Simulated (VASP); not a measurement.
Runs of VASP 6.6.1 on Mg3Sb2. Symmetry: P-3m1, No. 164, trigonal system. The conventional cell has a = 4.582 Å, b = 4.582 Å, c = 7.244 Å, α = 90.00°, β = 90.00°, γ = 120.00°. Around Sb (site symmetry 3m) lie 7 Mg at 2.82 to 3.15 Å. Mg (site symmetry -3m) is surrounded by 6 Sb at 3.15 Å. Mg (site symmetry 3m) has 4 Sb at 2.82 to 2.86 Å as nearest neighbours. 

```tsv
task	level	cell	cutoff (eV)	gap on the mesh (eV)	pressure (GPa)
band structure	PW91	as given	520	0.37	-
relaxation of cell and atoms	revPBE	relaxed	600	0.22	0.0
band structure	RPBE	as given	520	(a)	-
band structure	revPBE	as given	520	0.40	(b)
band structure	BLYP	as given	520	0.39	-
```

Alike in all rows: potentials or basis VASP PAW PBE potentials, release 64 (Sb, Mg); no spin polarisation; k mesh 7 × 7 × 4; smearing fermi-dirac 0.05 eV.

Estimate the missing entries.

(a) 0.41; (b) 1.9.

Caveats: the PAW data sets were made with another functional, which shifts forces and pressure a little; spin-orbit coupling is left out, which moves the levels of the heavy elements; the mesh misses the band edges, which the band path finds closer together (some runs); an odd mesh through Γ misses points on the zone boundary, where band edges often lie (some runs).

A k mesh can miss the band edges, and the runs leave out spin-orbit coupling on Sb.

Runs at the PBE level aren't shown here.

Wall times with 5 atoms in the input: revPBE band structure, 64 s; PW91 band structure, 86 s; revPBE cell relaxation, 2.4 min; RPBE band structure, 2.4 min; BLYP band structure, 2.6 min. They ran on one MPI rank of AMD EPYC 9R45 (Zen 5). Launch command: `mpirun -np 1 vasp_std > vasp.out`. This isn't a like-for-like benchmark. The hosts were shared, so the times are rough.
